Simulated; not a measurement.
## BeB2: the effect of exact exchange

Crystal: BeB2.

```
B Be
1.0
     2.92969    0.00000    0.00000
    -1.46485    2.53719    0.00000
     0.00000    0.00000    2.87733
B Be
2 1
Cartesian
  1.4648 0.8457 1.4387
  0.0000 1.6915 1.4387
  0.0000 0.0000 0.0000
```

The cell comes from a database or a generator and needn't be the stable form of this composition.

Alike in all runs:

- Program: an electronic-structure code
- Task: single point
- Functional: HSE06 form with a typed share of exact exchange
- Potentials or basis: built-in PAW
- Cutoff: 420 eV (not typed: the program's choice for these potentials)
- k mesh: 5 × 5 × 5
- Occupations: fermi-dirac, width 0.05 eV
- Spin: no spin polarisation

| exact exchange | pressure (GPa) |
| --- | --- |
| 0.25 | -2.1 |
| 0.3 | -2.4 |
| 0.4 | ? |
| 0.5 | -3.6 |

Task: What does the run with exact exchange 0.4 give?

Result: Pressure -3.0 GPa.

Worked out: A straight line through the other rows of the pressure, of slope -6 GPa per unit of exact exchange, gives -3.0 GPa, against the run's -3.0.

Caveats: all runs use coarse meshes; the PAW data sets come from PBE, with cores solved anew for the run's functional, which leaves a small shift of forces and pressure; the thresholds are loose for stress.

Time and hardware: 4 timed runs behind this (inputs of 3 atoms) took 6.5 to 8.7 s of wall time each, on 2 threads of Intel Xeon at 2.7 GHz. Launch command: `dft run input.yaml --threads 2 --pin off --max-ram 5632MiB --backend cpu --events-out ev --progress --plain --runs-dir out`. The hosts were shared with other jobs. The program was a development build.
